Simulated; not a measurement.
## Structures of CsSnBr$_{3}$: which is lowest?

Plane-wave DFT with scalar-relativistic PAW potentials, cutoff 420 eV, Γ-centred meshes chosen by cell and gap, Gaussian smearing with energies taken to zero width. Every cell was relaxed (cell and atoms) in a run of its own, within the symmetry of its start. Functional: PBE.

Relaxed structures (starts from databases or built by putting these elements on another compound's sites):
A. Pm-3m, 5 atoms in the computed cell, a = 5.895 Å; sites (symmetry × multiplicity) Cs m-3m × 1, Sn m-3m × 1, Br 4/mm.m × 3; start: database
B. P6_3/mmc, 10 atoms in the computed cell, a = 8.072 Å, c = 7.399 Å; sites (symmetry × multiplicity) Cs -6m2 × 2, Sn -3m. × 2, Br mm2 × 6; start: built

**Question.** Rank them by energy. Could pressure change the order?

**Answer.**
```tsv
structure	group	E − E(lowest) (meV/atom)	V (Å³/atom)	gap on mesh (eV)
A	Pm-3m	0.0	40.98	0.65
B	P6_3/mmc	23.8	41.75	2.32
```

A is lowest, 24 meV/atom under B. The lowest is also the densest of these, so pressure wouldn't bring one of the others in at first order. Other structures may lie lower than all of these, and vibrations aren't counted.

Spin-orbit coupling is left out, which matters for the bands of heavy elements.

Cost: of two timed runs behind this (PBE cell relaxation; inputs of 5 to 10 atoms), the shorter needed 7.5 s of wall time and the longer 2.5 min, on 1 to 4 threads of Arm Neoverse V1 or Intel Xeon Platinum 8259CL (Skylake/Cascade Lake). The hosts were shared, and the program was a development build.
